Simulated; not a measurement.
TaNi3: the effect of fixed moment

The system is TaNi3.

```
CELL_PARAMETERS angstrom
-1.81350 1.81350 3.72750
1.81350 -1.81350 3.72750
1.81350 1.81350 -3.72750
ATOMIC_POSITIONS crystal
Ta 0.00000 0.00000 0.00000
Ni 0.50000 0.50000 0.00000
Ni 0.25000 0.75000 0.50000
Ni 0.75000 0.25000 0.50000
```

Alike in all runs:

```yaml
Program: an electronic-structure code
Task: single point
Functional: PBEsol
Potentials_or_basis: built-in PAW
Cutoff: "420 eV (not typed: the program's choice for these potentials)"
k_mesh: 9 × 9 × 9
Occupations: fermi-dirac, width 0.05 eV
```

```csv
fixed moment,spin,starting moments,energy over the lowest run (meV/atom),pressure (GPa)
0,"collinear spin, program default start",-,0.0,-6.7
0.8,"collinear spin, ferromagnetic start","[0.0, 0.2666666667, 0.2666666667, 0.2666666667] μB",39.6,-6.1
1.5,"collinear spin, ferromagnetic start","[0.0, 0.5, 0.5, 0.5] μB",121.6,-4.4
2.2,"collinear spin, ferromagnetic start","[0.0, 0.7333333333, 0.7333333333, 0.7333333333] μB",?,?
3,"collinear spin, ferromagnetic start","[0.0, 1.0, 1.0, 1.0] μB",355.6,0.6
3.8,"collinear spin, ferromagnetic start","[0.0, 1.2666666667, 1.2666666667, 1.2666666667] μB",528.5,3.8
4.5,"collinear spin, ferromagnetic start","[0.0, 1.5, 1.5, 1.5] μB",714.9,7.2
6,"collinear spin, ferromagnetic start","[0.0, 2.0, 2.0, 2.0] μB",1208.9,16.1
```

What does the run with fixed moment 2.2 give?

Energy over the lowest run 218.5 meV/atom; pressure -2.1 GPa.

Worked out: A parabola through the other rows of the energy over the lowest run, of slope 157 meV/atom per unit of fixed moment there, gives 210.2 meV/atom, against the run's 218.5. A parabola through the other rows of the pressure, of slope 3.1 GPa per unit of fixed moment there, gives -2.4 GPa, against the run's -2.1.

Caveats: the total moment is fixed, so each spin has its own Fermi level; the PAW data sets come from PBE, with cores solved anew for the run's functional, which leaves a small shift of forces and pressure; the thresholds are loose for stress.

Cost: 8 timed runs behind this (PBEsol single point; inputs of 4 atoms) took 8.6 to 19 s of wall time each (median 11 s), on 2 threads of Arm Neoverse V2. Launch command: `dft run input.yaml --threads 2 --pin off --max-ram 5632MiB --backend cpu --events-out ev --progress --plain --runs-dir out`. The hosts were shared with other jobs. The program was a development build.
